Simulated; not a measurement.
A sublattice moved along a line in ZnCdSeS

Computed with DFT PBEsol, scalar-relativistic, plane waves, PAW. The runs took a 420 eV cutoff, a Γ-centred 9×9×6 mesh and Gaussian smearing (0.05 eV). No spin polarisation. Energies are free energies at this smearing, counted from the undisturbed cell; pressure is positive in compression.

Reference structure (as given, not relaxed at this level; it stands at -3.3 GPa, and it needn't be the usual structure):

```
Zn Cd Se S
1.0
     4.10752    0.00000    0.00000
    -2.05376    3.55722    0.00000
     0.00000    0.00000    6.82765
Zn Cd Se S
1 1 1 1
Direct
  0.33333 0.66667 0.98950
  0.00000 0.00000 0.51697
  0.33333 0.66667 0.35357
  0.00000 0.00000 0.89196
```

Every Se atom is moved by x along the Cartesian unit vector (0.000, 0.000, 1.000); the cell and all other atoms stay fixed.

| x (Å) | ΔE (meV/cell) | force along x on the moved atoms (eV/Å) | pressure (GPa) | gap on the mesh (eV) |
| --- | --- | --- | --- | --- |
| -0.5000 | 1609.7 | 8.53 | 1.7 | 0.24 |
| -0.2500 | ? | ? | -2.8 | 0.40 |
| 0.0000 | 0.0 | 0.04 | -3.3 | 0.47 |
| 0.3750 | 371.8 | -1.72 | -0.7 | 0.49 |

Give the withheld values.

ΔE (meV/cell) at x (Å) = -0.2500: 305.2; force along x on the moved atoms (eV/Å) at x (Å) = -0.2500: 2.71.

Time and hardware: 4 of the runs behind this (PBEsol single point; inputs of 4 atoms) needed 17 to 25 s of wall time each, on one thread (processor not recorded). The program was a development build.
